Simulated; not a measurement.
## A run on LiSn2P3O12

```yaml
crystal:
  lattice:
    - [4.3293762973, 2.4995665707, 7.1051921539]
    - [-4.3293762973, 2.4995665707, 7.1051921539]
    - [0.0, -4.9991331414, 7.1051921539]
  atoms:
    - { symbol: Li, position: [0.0, 0.0, 0.0] }
    - { symbol: Li, position: [0.5, 0.5, 0.5] }
    - { symbol: Sn, position: [0.1419743, 0.1419743, 0.1419743] }
    - { symbol: Sn, position: [0.6419743, 0.6419743, 0.6419743] }
    - { symbol: Sn, position: [0.8580257, 0.8580257, 0.8580257] }
    - { symbol: Sn, position: [0.3580257, 0.3580257, 0.3580257] }
    - { symbol: P, position: [0.95539083, 0.25, 0.54460917] }
    - { symbol: P, position: [0.75, 0.45539083, 0.04460917] }
    - { symbol: P, position: [0.04460917, 0.75, 0.45539083] }
    - { symbol: P, position: [0.54460917, 0.95539083, 0.25] }
    - { symbol: P, position: [0.45539083, 0.04460917, 0.75] }
    - { symbol: P, position: [0.25, 0.54460917, 0.95539083] }
    - { symbol: O, position: [0.11204633, 0.30833876, 0.5070592] }
    - { symbol: O, position: [0.55970944, 0.76527984, 0.41202368] }
    - { symbol: O, position: [0.94029056, 0.08797632, 0.73472016] }
    - { symbol: O, position: [0.76527984, 0.41202368, 0.55970944] }
    - { symbol: O, position: [0.44029056, 0.23472016, 0.58797632] }
    - { symbol: O, position: [0.80833876, 0.61204633, 0.0070592] }
    - { symbol: O, position: [0.88795367, 0.69166124, 0.4929408] }
    - { symbol: O, position: [0.4929408, 0.88795367, 0.69166124] }
    - { symbol: O, position: [0.0070592, 0.80833876, 0.61204633] }
    - { symbol: O, position: [0.58797632, 0.44029056, 0.23472016] }
    - { symbol: O, position: [0.30833876, 0.5070592, 0.11204633] }
    - { symbol: O, position: [0.19166124, 0.38795367, 0.9929408] }
    - { symbol: O, position: [0.41202368, 0.55970944, 0.76527984] }
    - { symbol: O, position: [0.5070592, 0.11204633, 0.30833876] }
    - { symbol: O, position: [0.26527984, 0.05970944, 0.91202368] }
    - { symbol: O, position: [0.08797632, 0.73472016, 0.94029056] }
    - { symbol: O, position: [0.38795367, 0.9929408, 0.19166124] }
    - { symbol: O, position: [0.23472016, 0.58797632, 0.44029056] }
    - { symbol: O, position: [0.69166124, 0.4929408, 0.88795367] }
    - { symbol: O, position: [0.9929408, 0.19166124, 0.38795367] }
    - { symbol: O, position: [0.05970944, 0.91202368, 0.26527984] }
    - { symbol: O, position: [0.73472016, 0.94029056, 0.08797632] }
    - { symbol: O, position: [0.91202368, 0.26527984, 0.05970944] }
    - { symbol: O, position: [0.61204633, 0.0070592, 0.80833876] }
kpoints:
  mp-grid: { grid: [3, 3, 3] }
scf:
  occupations: { method: fermi_dirac, width: 0.02 }
  max_iter: 50
hamiltonian:
  xc: pbe
  pseudopotentials: { kind: paw }
output:
  forces: true
  stress: true
  populations: true
  efg:
    quadrupole_moments_barn: { Li: -0.0401, Sn: -0.132, O: -0.02558 }
    contact_densities: true
```

The quadrupole moment typed for Sn is that of the 23.9 keV Mössbauer state of ¹¹⁹Sn; the ground state has I = 1/2 and no quadrupole moment.

```sh
dft run input.yaml --threads 1 --pin off --max-ram 2560MiB --backend cpu --events-out ev --progress --plain --runs-dir out
```

Q: Does this calculation finish, and if not, why?

A: The input was rejected before any iteration. The input holds a misspelt key. The program says:

```
Error: YAML parse error: error: line 44 column 3: unknown field `mp-grid`, expected one of mp_grid, list, band_path, initial_grid, further_shifts
  --> <input>:44:3
   |
42 |     - { symbol: O, position: [0.61204633, 0.0070592, 0.80833876] }
43 | kpoints:
44 |   mp-grid: { grid: [3, 3, 3] }
   |   ^ unknown field `mp-grid`, expected one of mp_grid, list, band_path, initial_grid, further_shifts
45 | scf:
46 |   occupations: { method: fermi_dirac, width: 0.02 }
   |
```

Against a sound input the change was `kpoints.mp_grid`: mp_grid → mp-grid; `scf.max_iter`: not typed → 50.

With the sound settings the run converges and gives V_zz (10²¹ V/m²) Sn -0.22 (η 0.00), P 0.75 (η 0.45), O13 12.48 (η 0.16), O14 10.60 (η 0.62), and under 0.004 at the other sites; a site carries the number of its first atom in the input. At this cell the PBE pressure is 8 GPa, so with PBE the cell would grow if it were relaxed. The entry's cell may itself be off. The largest force is 0.7 eV/Å, so the atoms aren't at the calculated equilibrium and relaxing them would move these values. Without spin–orbit coupling (the program notes it for Sn) the gradients can shift by some per cent, and by up to a factor of two, as the program warns.
